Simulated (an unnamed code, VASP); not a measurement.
TlBr in VASP and in the unnamed code

The input INCAR:

```
ALGO = Normal ; EDIFF = 1E-7
ENCUT = 520 ; GGA = PE
ISIF = 2 ; ISMEAR = -1
LASPH = True ; LCHARG = True
LELF = True ; LREAL = False
LVHAR = True ; LWAVE = False
NBANDS = 17 ; NELM = 60
PREC = Accurate ; SIGMA = 0.05
```

File KPOINTS:

```
k-points
0
Gamma
  7 7 7
```

File POSCAR:

```
TlBr
1.0
    3.9800000000      0.0000000000      0.0000000000
    0.0000000000      3.9800000000      0.0000000000
    0.0000000000      0.0000000000      3.9800000000
Tl Br
1 1
Direct
   -0.0157820000      0.0000440000      0.0129040000
    0.4922830000      0.4916860000      0.4991120000
```

input.yaml

```yaml
crystal:
  lattice:
    - [3.98, 0.0, 0.0]
    - [0.0, 3.98, 0.0]
    - [0.0, 0.0, 3.98]
  atoms:
    - { symbol: Tl, position: [-0.015782, 4.4e-05, 0.012904] }
    - { symbol: Br, position: [0.492283, 0.491686, 0.499112] }
hamiltonian:
  xc: pbe
  pseudopotentials: { kind: paw }
kpoints:
  mp_grid: { grid: [7, 7, 7] }
scf:
  occupations: { method: fermi_dirac, width: 0.05 }
output:
  forces: true
  stress: true
  eigenvalues: true
```

Change from the starting cell: atoms moved at random, drawn with an rms of 0.05 Å.

Alike in both runs: task single point; functional PBE; k mesh 7 × 7 × 7; occupations fermi-dirac, width 0.05 eV; no spin polarisation.

|  | VASP | unnamed code |
| --- | --- | --- |
| version | VASP 6.6.1 | unnamed code |
| potentials or method | VASP PAW PBE potentials, release 64 (Tl_d, Br) | unnamed-code PAW |
| plane-wave cutoff (eV) | 520 | 420 |
| valence electrons in the cell | 20 | 20 |

The unnamed code gave:

```
gap on the k mesh at the Fermi level (eV) : 2.30
least direct gap on the mesh (eV)         : 2.30
pressure (GPa)                            : 1.3
rms of the force components (eV/Å)        : 0.012
```

Task: Which values does VASP return?

Result: gap on the k mesh at the Fermi level (eV): 2.30; least direct gap on the mesh (eV): 2.30; pressure (GPa): 1.2; rms of the force components (eV/Å): 0.012.

Atom by atom the forces differ by 0.000 eV/Å (rms over components).

Caveats: spin-orbit coupling is left out, which as a rule narrows the gap of such compounds by several tenths of an eV; an odd mesh through Γ misses points on the zone boundary, where band edges often lie (VASP); odd divisions of the mesh miss points on the zone boundary, where band edges often lie, so the gap on the mesh can be too wide (unnamed code).

Run times:

- unnamed code: 9.2 s of wall time on 1 thread of an Intel Xeon at 2.3 GHz, started by `dft run input.yaml --threads 1 --pin off --max-ram 3584MiB --backend cpu --events-out ev --progress --plain --runs-dir out`.

Each time is that of a single run on a host shared with other jobs, which can slow it. A time includes anything else that the run computed. The unnamed code was a development build.
